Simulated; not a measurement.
The system is Cr3PdN.

```xyz
5
Lattice="3.8399 0.0000 0.0000 0.0000 3.8399 0.0000 0.0000 0.0000 3.8399" Properties=species:S:1:pos:R:3 pbc="T T T"
Pd    0.0000    0.0000    0.0000
Cr    1.9200    1.9200    0.0000
Cr    0.0000    1.9200    1.9200
Cr    1.9200    0.0000    1.9200
N     1.9200    1.9200    1.9200
```

The cell comes from a database or a generator and needn't be the stable form of this composition.

| Property | Result |
| --- | --- |
| Program | unnamed code |
| Task | single point |
| Functional | PBE |
| Potentials or basis | built-in PAW |
| Cutoff | 420 eV (not typed: the program's choice for these potentials) |
| k mesh | 7 × 7 × 7 |
| Occupations | fermi-dirac, width 0.05 eV |
| Spin | collinear spin, ferromagnetic start |
| Starting moments | [0.0, 3.0, 3.0, 3.0, 0.0] μB |

On this cell: pressure 6.8 GPa; largest force zero by symmetry; net moment 1.25 μB per cell; site moments Pd +0.06; Cr +1.26, -1.56; N -0.01 μB; band gap on the k mesh none (metal or under the smearing width).

The same run follows on a disturbed copy (atoms moved at random, drawn with an rms of 0.05 Å):

```xyz
5
Lattice="3.8399 0.0000 0.0000 0.0000 3.8399 0.0000 0.0000 0.0000 3.8399" Properties=species:S:1:pos:R:3 pbc="T T T"
Pd    0.0036    0.0180   -0.0215
Cr    1.8942    1.9823    0.0658
Cr    0.0305    1.9211    1.9119
Cr    1.9159    0.0033    1.9012
N     1.9503    1.9575    1.9219
```

Q: What changes?

A: The energy (extrapolated to zero smearing) moves by +15.6 meV/atom; pressure 7.3 GPa; largest force 1.594 eV/Å; net moment 1.26 μB per cell; site moments Pd +0.06; Cr -1.47, +1.25, +1.22; N -0.01 μB; band gap on the k mesh none (metal or under the smearing width).

Forces in eV/Å, atoms in the order of the input:
```
Pd  -0.116  0.122  0.136
Cr   0.158 -0.246 -1.567
Cr  -0.233  0.051  0.086
Cr   0.145  0.740  0.134
N    0.046 -0.667  1.211
```

Stress tensor (GPa, compression positive):
```
 6.97 -0.19  0.20
-0.19  7.30 -0.11
 0.20 -0.11  7.56
```

Caveats: only a ferromagnetic start was run, and an antiferromagnetic order may lie lower in energy; the starting moments weren't kept.

Timing: of two timed runs behind this (PBE single point; inputs of 5 atoms), the shorter took 59 s of wall time and the longer 2.2 min, on 2 threads of Arm Neoverse V1. Launch command: `dft run input.yaml --threads 2 --pin off --max-ram 5120MiB --backend cpu --events-out ev --progress --plain --runs-dir out`. The hosts were shared, and the program was a development build.
